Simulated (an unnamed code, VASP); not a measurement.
# One calculation of AgBr, two programs

The input INCAR:

```
SYSTEM = AgBr
PREC     = Accurate       ! precision mode
ENCUT    = 600            ! plane-wave cutoff, eV
EDIFF    = 1E-6           ! SCF threshold, eV
ISMEAR   = 0              ! smearing method
SIGMA    = 0.02           ! smearing width, eV
LREAL    = .FALSE.        ! projectors in reciprocal space
LASPH    = .TRUE.         ! aspherical terms in the spheres
NELM     = 60             ! most SCF steps
ALGO     = Fast           ! electronic algorithm
ISIF     = 3              ! what is computed and relaxed
LWAVE    = .FALSE.        ! write WAVECAR
LCHARG   = .FALSE.        ! write CHGCAR
GGA      = PE             ! functional
IBRION   = 2              ! ionic algorithm
NSW      = 100            ! ionic steps
EDIFFG   = -0.01          ! ionic threshold
```

KPOINTS

```
Automatic mesh
0
G
  8 8 8
  0 0 0
```

File POSCAR:

```
AgBr
1.0
    0.0000000000      2.8921694800      2.8921694800
    2.8921694800      0.0000000000      2.8921694800
    2.8921694800      2.8921694800      0.0000000000
Ag Br
1 1
Direct
    0.0000000000      0.0000000000      0.0000000000
    0.5000000000      0.5000000000      0.5000000000
```

Input for the unnamed code:

```yaml
crystal:
  lattice:
    - [0.0, 2.89216948, 2.89216948]
    - [2.89216948, 0.0, 2.89216948]
    - [2.89216948, 2.89216948, 0.0]
  atoms:
    - { symbol: Ag, position: [0.0, 0.0, 0.0] }
    - { symbol: Br, position: [0.5, 0.5, 0.5] }
basis:
  ecutwfc: 420
kpoints:
  mp_grid: { grid: [8, 8, 8] }
hamiltonian:
  xc: pbe
scf:
  occupations: { method: gaussian, width: 0.02 }
output:
  forces: true
  stress: true
  eigenvalues: true
  write_density: true
  write_potential: true
  elf: true
  volumetric_format: npy
relax:
  adjacent_minimum: "off"
  f_tol: 0.01
  max_steps: 80
  cell: { stress_tol: 0.05 }
```

Alike in both runs: task relaxation of cell and atoms; functional PBE; k mesh 8 × 8 × 8; occupations gaussian, width 0.02 eV; no spin polarisation.

|  | VASP | unnamed code |
| --- | --- | --- |
| version | VASP 6.6.1 | unnamed code |
| potentials or method | VASP PAW PBE potentials, release 64 (Ag, Br) | scalar-relativistic, plane waves, PAW |
| plane-wave cutoff (eV) | 600 | 420 |
| valence electrons in the cell | 18 | 26 |

|  | VASP | unnamed code | unnamed code less VASP |
| --- | --- | --- | --- |
| gap on the k mesh at the Fermi level, each at its own relaxed structure (eV) | 0.69 | 0.69 | +0.001 |
| relaxed volume (Å³/atom) | 24.91 | 24.92 | +0.005 |
| relaxed cell length with the largest relative difference (Å) | 4.130 | 4.131 | +0.0002 |
| energy change over the relaxation (meV/atom) | -2 | -3 | -0.3 |

The two sets of potentials don't hold the same shells in valence.

A k mesh can miss the band edges.

Time and hardware:

|  | unnamed code | VASP |
| --- | --- | --- |
| wall time | 5.7 s | not given |
| run on | 1 thread | 1 core |
| processor | Intel Xeon Platinum 8375C (Ice Lake) | Intel Xeon Platinum 8559C (Emerald Rapids) |
| launch command | `dft run input.yaml --threads 1 --pin off --max-ram 2048MiB --backend cpu --events-out ev --progress --plain --runs-dir out` | `mpirun -np 1 vasp_std > vasp.out` |

Each run was timed once on a shared host, so it is rough. The unnamed code's time covers its whole relaxation, of 4 steps. The unnamed code was a development build. These times show the scale of the cost.
